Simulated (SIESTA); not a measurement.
Sn2Pt:

```
Pt Sn
1.0
     0.00000    3.21250    3.21250
     3.21250    0.00000    3.21250
     3.21250    3.21250    0.00000
Pt Sn
1 2
Direct
  0.00000 0.00000 0.00000
  0.75000 0.75000 0.75000
  0.25000 0.25000 0.25000
```

```yaml
Program: SIESTA 5.4.2
Task: single point
Functional: PBE
Potentials_or_basis: PseudoDojo 0.4 standard (PBE files)
Basis: DZP (energy shift 0.003 Ry; two zetas on semicore shells)
Grid_cutoff: 800 Ry
Energy_shift: 0.003 Ry
k_mesh: 7 × 7 × 7
Occupations: fermi-dirac, width 0.05 eV
Spin: no spin polarisation
```

On this cell: pressure 8.3 GPa; largest force zero by symmetry; band gap on the k mesh none (metal or under the smearing width).

The same run follows on a disturbed copy (atoms moved at random, drawn with an rms of 0.05 Å):

```
Pt Sn
1.0
     0.00000    3.21250    3.21250
     3.21250    0.00000    3.21250
     3.21250    3.21250    0.00000
Pt Sn
1 2
Direct
  0.00399 0.99779 0.99208
  0.74753 0.74484 0.75776
  0.24811 0.24053 0.26066
```

Question: What changes?

Answer: The energy (extrapolated to zero smearing) moves by +6.5 meV/atom; pressure 8.5 GPa; largest force 0.587 eV/Å; band gap on the k mesh none (metal or under the smearing width).

Forces in eV/Å, atoms in the order of the input:
```
Pt   0.362  0.323 -0.331
Sn  -0.182 -0.081  0.082
Sn  -0.180 -0.241  0.249
```

Stress tensor (GPa, compression positive):
```
 8.46  0.38 -0.35
 0.38  8.47 -0.03
-0.35 -0.03  8.46
```

Caveats: short orbitals over semicore shells can move pressures by several GPa; the basis of atomic orbitals isn't converged, which shifts pressures, moduli and gaps.

Run times: of two timed runs behind this (PBE single point; inputs of 3 atoms), the shorter took 96 s of wall time and the longer 98 s, on one thread of Intel Xeon Platinum 8488C (Sapphire Rapids). Launch command: `siesta < Sn2Pt.fdf > Sn2Pt.out 2>&1`. The hosts were shared with other jobs.
